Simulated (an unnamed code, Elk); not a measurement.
## AlP by two all-electron programs

```xyz
2
Lattice="0.0000 2.7255 2.7255 2.7255 0.0000 2.7255 2.7255 2.7255 0.0000" Properties=species:S:1:pos:R:3 pbc="T T T"
Al    0.0000    0.0000    0.0000
P     4.0882    4.0882    4.0882
```

Atom numbers follow the list: Al1, P2.

The cell is COD entry 9008831, as deposited and not checked against the literature; nothing was relaxed. It is an old determination, and later ones may differ.

Levels of theory: DFT, PBE, all-electron LAPW, scalar-relativistic (unnamed code); DFT, PBE, all-electron APW+lo, Dirac cores, scalar-relativistic bands (Elk 11.2.3 with local patches).

For LAPW: a Γ-centred 12×12×12 k mesh, Fermi–Dirac smearing of 0.03 eV, basis error target 0.5 meV/atom, no spin polarisation. Elk uses a Γ-centred 10×10×10 k mesh, Fermi–Dirac smearing of 0.0816 eV, R·Kmax = 8 on the mean sphere radius, lmax = 10; local orbitals for empty d or f shells were added to the species files.

Levels are in eV from the valence-band top of each run, named by the unnamed code's filling and matched by band index.

Question: Give the gap or its absence and band levels at some symmetry points as each program finds them.

Answer: Gap: 1.57 eV, indirect from Γ to X (-0.5, -0.5, 0).
```
                                           quantity  unnamed    Elk  difference
                                      band gap (eV)   1.572   1.573      +0.001
 third level below zero at K (-0.375, 0.000, 0.375)  -5.037  -5.038      -0.001
   highest filled level at K (-0.375, 0.000, 0.375)  -1.740  -1.740       0.000
     lowest empty level at K (-0.375, 0.000, 0.375)   2.433   2.434      +0.001
third level below zero at X (-0.500, -0.500, 0.000)  -5.323  -5.324      -0.001
  highest filled level at X (-0.500, -0.500, 0.000)  -2.112  -2.112       0.000
    lowest empty level at X (-0.500, -0.500, 0.000)   1.572   1.573      +0.001
      lowest empty level at Γ (0.000, 0.000, 0.000)   3.344   3.343      -0.001
```

Question: How closely do the listed levels (all under 8 eV) agree, and where least?

Answer: On average within 1 meV; the largest difference is 1 meV, for the lowest empty level at X (-0.500, -0.500, 0.000). Mesh, smearing or basis can differ between the runs, so the differences give a measure of numerical error and don't rank the programs.

Wall times with 2 atoms in the input: unnamed code, 20 s on one thread (processor not recorded). The unnamed code was a development build.
